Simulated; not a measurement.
## LuAu

```
Lu Au
1.0
     3.49550    0.00000    0.00000
     0.00000    3.49550    0.00000
     0.00000    0.00000    3.49550
Lu Au
1 1
Direct
  0.50000 0.50000 0.50000
  0.00000 0.00000 0.00000
```

Atom numbers follow the list: Lu1, Au2.

The cell is COD entry 1510226, as deposited and not checked against the literature; nothing was relaxed.

Spin–orbit coupling is left out, though it moves levels of the heavy atoms by tenths of an eV or more.

All numbers are computed: DFT, PBE, all-electron LAPW, scalar-relativistic; DFT, PBE, PAW with the program's default frozen-core files, scalar-relativistic.

For LAPW: a Γ-centred 9×9×9 k mesh, Fermi–Dirac smearing of 0.03 eV, basis error target 0.25 meV/atom, no spin polarisation. PAW takes a cutoff of 420 eV at this cell. The runs share mesh, smearing and spin set-up. Values come from LAPW unless marked.

| Item | Value |
| --- | --- |
| Pressure at this cell | 3.53 GPa |
| Band gap | none: bands cross the Fermi level, a metal |
| Density of states at the Fermi level (0.2 eV bin) | 0.91 states/eV per cell |
| Löwdin charges (with 0.27 e of the cell spilling out of the atomic basis, so their sizes and signs hang on that basis) | Lu1 -0.18, Au2 0.45 e |
| Bader charges (from the PAW run) | Lu1 +1.59, Au2 -1.59 e |
| Volume per atom | 21.35 Å³ |

Of two timed runs behind this (inputs of 2 atoms), the shorter needed 12 s of wall time and the longer 33 s, on one thread (processor not recorded). The program was a development build.
